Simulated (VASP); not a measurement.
TiH2: equation of state with PBE

The system is TiH2.

```
Ti H
1.0
     0.00000    2.21580    2.21580
     2.21580    0.00000    2.21580
     2.21580    2.21580    0.00000
Ti H
1 2
Direct
  0.00000 0.00000 0.00000
  0.75000 0.75000 0.75000
  0.25000 0.25000 0.25000
```

* Program: VASP 6.6.1
* Task: equation of state
* Functional: PBE
* Potentials or basis: VASP PAW PBE potentials, release 64 (Ti_sv, H)
* Cutoff: 520 eV
* k mesh: 10 × 10 × 10
* Occupations: fermi-dirac, width 0.05 eV
* Spin: no spin polarisation

| Quantity | Value |
| --- | --- |
| Equilibrium volume | 7.22 Å³/atom |
| Bulk modulus | 140 GPa |
| Pressure derivative of the bulk modulus | 3.9 |

Energy against volume, from the lowest point:
```csv
volume (Å³/atom),energy (meV/atom)
6.818,10.77
6.963,4.23
7.108,0.74
7.253,0.00
7.398,1.74
7.543,5.76
7.688,11.82
```

All runs of the series together: 2.2 min on 1 thread of AMD EPYC 7R13 Processor (Zen 3), with other jobs on the host.
